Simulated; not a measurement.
# MnPt3 (Pm-3m): equation of state

How stiff is MnPt3 in PBE, and what volume does it want? The cell is scaled to several volumes.

All numbers are computed with an electronic-structure code; they aren't measurements. Logs are shortened: lines on timing, memory, paths and dates and some standing lists are left out, and cuts for length are marked.

## Step 1: Starting point

It takes space group Pm-3m (No. 221, cubic). Conventional cell: a = 3.900 Å, b = 3.900 Å, c = 3.900 Å, α = 90.00°, β = 90.00°, γ = 90.00°. Pt (site symmetry 4/mmm) is surrounded by 8 Pt at 2.76 Å and 4 Mn at 2.76 Å. Around Mn (site symmetry m-3m) lie 12 Pt at 2.76 Å.

## Step 2: Equation of state, PBE, collinear spin, ferromagnetic start

Potentials or basis: all-electron LAPW, scalar-relativistic.

This step only gathers the single runs of the series.

What came out:

| Property | Result |
| --- | --- |
| Equilibrium volume | 15.14 Å³/atom |
| Bulk modulus | 219 GPa |
| Pressure derivative of the bulk modulus | 5.3 |

Energy against volume, from the lowest point:
| volume (Å³/atom) | energy (meV/atom) |
| --- | --- |
| 13.940 | 76.81 |
| 14.237 | 41.58 |
| 14.533 | 17.89 |
| 14.830 | 4.42 |
| 15.126 | 0.00 |
| 15.423 | 3.57 |
| 15.720 | 14.20 |

Time and hardware: a run of the PBE equation of state behind this (4 atoms in its input) needed 2.8 min (wall time) on 4 threads of Arm Neoverse V2. The host was shared, so the time is rough. The program was a development build.
